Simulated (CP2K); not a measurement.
SnS in CP2K: the effect of functional

SnS:

```
CELL_PARAMETERS angstrom
4.10122 0.00000 0.00000
2.05061 3.55176 0.00000
2.05061 1.18392 3.34863
ATOMIC_POSITIONS crystal
Sn 0.50000 0.50000 0.50000
S 0.00000 0.00000 0.00000
```

Measurements of this composition are mostly on another form, of space group No. 62.

Alike in all runs:

```yaml
Program: CP2K 2026.2
Task: band structure
k_mesh: 8 × 8 × 8
Occupations: fermi-dirac, width 0.05 eV
Spin: no spin polarisation
```

```tsv
functional	potentials or basis	pressure (GPa)
LDA	GTH_POTENTIALS Sn GTH-PADE-q4, S GTH-PADE-q6; TZVP-MOLOPT-PBE-GTH basis	-3.2
PBEsol	POTENTIAL_UZH Sn GTH-PBE-q4, S GTH-PBE-q6; TZVP-MOLOPT-PBE-GTH basis	0.5
r2SCAN	POTENTIAL_UZH Sn GTH-SCAN-q4, S GTH-SCAN-q6; TZVP-MOLOPT-SCAN-GTH basis	?
```

Problem. What does the run with functional r2SCAN give?

Solution. Pressure -2.0 GPa.

Caveats: the basis of atomic orbitals isn't converged, which shifts pressures, moduli and gaps; the potentials were made for another functional, which shifts forces and pressure (some runs).

Wall-clock times with 2 atoms in the input: LDA band structure, 14 s; PBEsol band structure, 14 s; r2SCAN band structure, 31 s. They ran on one thread of Arm Neoverse V2. Launch command: `OMP_NUM_THREADS=1 cp2k.psmp -i sns_bands.inp -o sns_bands.out`. Each time covers all that its run computed. The hosts were shared with other jobs.
